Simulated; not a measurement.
**YbMg2Bi2 (P-3m1): a single-point run**

The task is a single-point run on YbMg2Bi2 (P-3m1). The structure is shown as the input types it.

Computed with an electronic-structure code (DFT PBE, scalar-relativistic, plane waves, PAW, unless a step's input says otherwise).

## (1) The system as given

Symmetry: P-3m1, No. 164, trigonal system. The conventional cell has a = 4.794 Å, b = 4.794 Å, c = 7.645 Å, α = 90.00°, β = 90.00°, γ = 120.00°. Around Yb (site symmetry -3m) lie 6 Bi at 3.31 Å. Around Mg (site symmetry 3m) lie 4 Bi at 2.95 to 3.01 Å. Bi (site symmetry 3m) is surrounded by 4 Mg at 2.95 to 3.01 Å and 3 Yb at 3.31 Å.

As a file:

```cif
data_structure
_symmetry_space_group_name_H-M 'P 1'
_symmetry_Int_Tables_number 1
_cell_length_a 4.7939
_cell_length_b 4.7939
_cell_length_c 7.6446
_cell_angle_alpha 90.000
_cell_angle_beta 90.000
_cell_angle_gamma 120.000
_cell_volume 152.15
loop_
_atom_site_label
_atom_site_type_symbol
_atom_site_fract_x
_atom_site_fract_y
_atom_site_fract_z
_atom_site_occupancy
Yb1 Yb 0.00000 0.00000 0.00000 1
Mg1 Mg 0.66667 0.33333 0.63056 1
Mg2 Mg 0.33333 0.66667 0.36944 1
Bi1 Bi 0.66667 0.33333 0.23722 1
Bi2 Bi 0.33333 0.66667 0.76278 1
```

## (2) The calculation

The input, input.yaml:

```yaml
crystal:
  lattice:
    - [4.793862507474, -2.886746344866e-11, 0.0]
    - [-2.396931253712, 4.151606713737, 0.0]
    - [0.0, 0.0, 7.6446306212]
  atoms:
    - { symbol: Yb, position: [0.0, 0.0, 0.0] }
    - { symbol: Mg, position: [0.6666666666667, 0.3333333333333, 0.6305613224] }
    - { symbol: Mg, position: [0.3333333333333, 0.6666666666667, 0.3694386776] }
    - { symbol: Bi, position: [0.6666666666667, 0.3333333333333, 0.2372162239] }
    - { symbol: Bi, position: [0.3333333333333, 0.6666666666667, 0.7627837761] }
basis:
  ecutwfc: 420
  ecutrho_ratio: 4
kpoints:
  mp_grid: { grid: [8, 8, 4] }
hamiltonian:
  xc: pbe
scf:
  occupations: { method: fixed }
  max_iter: 60
output:
  forces: true
  stress: true
```

The run is started by

```bash
dft run input.yaml --threads 4 --pin off --max-ram 7168MiB --backend cpu --events-out ev --progress --plain --runs-dir out
```

What happens when this is run?

The program finished normally, with warnings (band overlap at count, metallic iterate). That alone doesn't make the input a sound one.

In the input, scf.occupations.method is fixed; scf.occupations.width is missing. What could go wrong: fixed occupations where they can't hold. It still converged here, which does not make the setting sound.

The test: set scf.occupations.method to gaussian and scf.occupations.width to 0.05.

Run times: of two timed runs behind this (inputs of 5 atoms), the shorter took 4.9 s of wall time and the longer 36 s, on 4 threads of Arm Neoverse V2. Among them: PBE single point, 36 s. The hosts were shared with other jobs. The program was a development build.
